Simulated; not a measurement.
**What moves the field gradients of MgH12SO9?**

Cell of run 1: a Materials Project structure (computed, not necessarily an observed phase), taken as it stands.

```cif
data_MgH12SO9
_symmetry_space_group_name_H-M 'R3:H'
_symmetry_Int_Tables_number 146
_cell_length_a 8.8423
_cell_length_b 8.8423
_cell_length_c 9.1639
_cell_angle_alpha 90.000
_cell_angle_beta 90.000
_cell_angle_gamma 120.000
loop_
_atom_site_label
_atom_site_type_symbol
_atom_site_symmetry_multiplicity
_atom_site_Wyckoff_symbol
_atom_site_fract_x
_atom_site_fract_y
_atom_site_fract_z
Mg Mg 3 a 0.0000 0.0000 0.9909
H2 H 9 b 0.7348 0.6525 0.4496
H5 H 9 b 0.0228 0.1806 0.2430
H8 H 9 b 0.2380 0.3626 0.4953
H11 H 9 b 0.4470 0.4815 0.4982
S S 3 a 0.0000 0.0000 0.4953
O15 O 9 b 0.6655 0.5240 0.4703
O18 O 9 b 0.3371 0.4696 0.5377
O21 O 9 b 0.0494 0.1789 0.4240
```

One atom of each set is listed; the run and its k-mesh use a cell of 23 atoms with edges of 5.95, 5.95, 5.95 Å.

All runs are DFT with the program (plane waves and PAW, scalar-relativistic unless spin–orbit coupling is named, Γ-centred meshes, Fermi–Dirac smearing where given) in this cell.

Run 1: PBE, atoms as given; 420 eV, 4×4×4 k-points, smearing 0.02 eV.
Run 2: r2SCAN, atoms as given; 500 eV, 4×4×4 k-points, smearing 0.02 eV.
Run 3: PBE, gradients read without the response of the cores, atoms as given; 420 eV, 4×4×4 k-points, smearing 0.02 eV.

```csv
run,S V_zz (η),O15 V_zz (η),O18 V_zz (η),O21 V_zz (η)
1,-20.9 (0.00),-11.48 (0.78),-14.34 (0.68),12.19 (0.06)
2,-21.3 (0.00),-11.87 (0.78),-14.59 (0.69),12.78 (0.05)
3,?,?,?,?
```

V_zz in 10²¹ V/m²; 4 of the 9 sets of like atoms are followed.

**Question.** Estimate the row of run 3.

**Answer.** S: -20.7 (0.00); O15: -11.79 (0.78); O18: -14.73 (0.68); O21: 12.54 (0.06). It lies nearest to run 1, from whose tensors on these sites it differs by 0.39 at most (largest principal value of the difference, on O18). Taken one at a time, the functional (r2SCAN with its higher cutoff) moves the tensors on these sites by up to 0.61 (largest principal value of the change, on O21), the response of the cores by 0.39 (O18).

In run 2 the atoms aren't at the calculated equilibrium (largest force 0.58 eV/Å).

Cost: 3 timed runs behind this (inputs of 23 atoms) took 23 to 50 s of wall time each, on one thread of Arm Neoverse V2. Launch command: `dft run input.yaml --threads 1 --pin off --max-ram 2560MiB --backend cpu --events-out ev --progress --plain --runs-dir out`. The hosts were shared, so the times are rough. The program was a development build.
